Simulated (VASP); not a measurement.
RuPbO3 in VASP: convergence with empty bands

Input of the first run (empty bands 1); the others differ in this setting and in those tied to it:

INCAR

```
ALGO = Normal
EDIFF = 1E-6
ENCUT = 900
GGA = CA
ISIF = 2
ISMEAR = 0
LASPH = True
LCHARG = False
LREAL = False
LWAVE = False
NBANDS = 24
NELM = 80
PREC = Accurate
SIGMA = 0.02
```

KPOINTS

```
k-points
0
Gamma
  5 5 5
```

The input POSCAR:

```
RuPbO3
1.0
    4.0001430000      0.0000000000      0.0000000000
    0.0000000000      4.0001430000      0.0000000000
    0.0000000000      0.0000000000      4.0001430000
Pb Ru O
1 1 3
Direct
    0.5001290000      0.5011860000      0.5043560000
   -0.0055970000      0.0008230000      0.0028380000
    0.5028490000      0.0055180000      0.0006610000
    0.0025140000      0.4992330000     -0.0009030000
    0.0040530000     -0.0003700000      0.4976470000
```

Potentials or basis: VASP PAW LDA potentials, release 64 (Pb_d, Ru_pv, O_h).

Launch:

```sh
$ cat potpaw_LDA.64/Pb_d/POTCAR potpaw_LDA.64/Ru_pv/POTCAR potpaw_LDA.64/O_h/POTCAR > POTCAR
$ mpirun -np 1 vasp_std > vasp.out
```

The cell isn't the ideal one: atoms moved at random, drawn with an rms of 0.02 Å.

The cell comes from a database or a generator and needn't be the stable form of this composition.

Hardware: 1 thread of Intel(R) Xeon(R) Platinum 8259CL CPU @ 2.50GHz (Skylake/Cascade Lake), on a shared host.

| empty bands | energy less the tightest run, at zero smearing (meV/atom) | pressure (GPa) | largest force (eV/Å) | SCF cycles | CPU time (s) | peak memory (GiB) |
| --- | --- | --- | --- | --- | --- | --- |
| 1 | 0.02 | -14.93 | 0.338 | 32 | 340 | 0.37 |
| 2 | 0.00 | -14.72 | 0.382 | 17 | 210 | 0.37 |
| 3 | 0.00 | -14.72 | 0.384 | 17 | 270 | 0.37 |
| 4 | 0.00 | -14.71 | 0.384 | 17 | 270 | 0.37 |
| 6 | 0.00 | -14.71 | 0.384 | 16 | 290 | 0.38 |
| 10 | 0.00 | -14.71 | 0.384 | 17 | 290 | 0.4 |
| 16 | 0.00 | -14.74 | 0.384 | 16 | 370 | 0.42 |

Against the tightest run, the energy stays within 1 meV/atom from 1 on; the pressure stays within 0.1 GPa from 2 on; the largest force stays within 0.005 eV/Å from 2 on. The tightest run that finished is the yardstick and may itself not be fully converged.

Caveat, for the tightest run too: the cutoff is under 1.25 times the usual one of these potentials, so pressure, stress and relaxed cells hold a basis-set (Pulay) error. Spin-orbit coupling is left out, which matters for the levels of Pb.
